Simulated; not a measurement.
**ZrS3: equation of state with r2SCAN**

ZrS3:

```
Zr S
1.0
     5.17848    0.00000    0.00000
     0.00000    3.65162    0.00000
    -1.18822    0.00000    9.12082
Zr S
2 6
Direct
  0.71524 0.25000 0.34821
  0.28476 0.75000 0.65179
  0.47662 0.75000 0.17619
  0.52338 0.25000 0.82381
  0.76214 0.75000 0.55279
  0.23786 0.25000 0.44721
  0.12574 0.25000 0.82409
  0.87426 0.75000 0.17591
```

The cell comes from a database or a generator and needn't be the stable form of this composition.

- Program: an electronic-structure code
- Task: equation of state
- Functional: r2SCAN
- Potentials or basis: built-in PAW
- Cutoff: 500 eV
- Density cutoff: 2000 eV
- k mesh: 5 × 7 × 3
- Occupations: fermi-dirac, width 0.05 eV
- Spin: no spin polarisation

```yaml
Equilibrium_volume: 21.60 Å³/atom
Bulk_modulus_at_fixed_shape_and_positions: 97 GPa
Pressure_derivative_of_the_bulk_modulus: 4.1
```

Energy against volume, from the lowest point:
```
volume (Å³/atom)  energy (meV/atom)
          20.266              27.84
          20.697              12.32
          21.128               3.26
          21.559               0.00
          21.990               2.00
          22.422               8.73
          22.853              19.74
```

All runs of the series together: 69 s on 4 threads of Arm Neoverse V1, with other jobs on the host.

Caveat: the cell was scaled at fixed shape and fractional positions, which overstates the stiffness of a crystal with free parameters, most of all of layers and chains; the PAW data sets were made with another functional, which shifts forces and pressure a little.
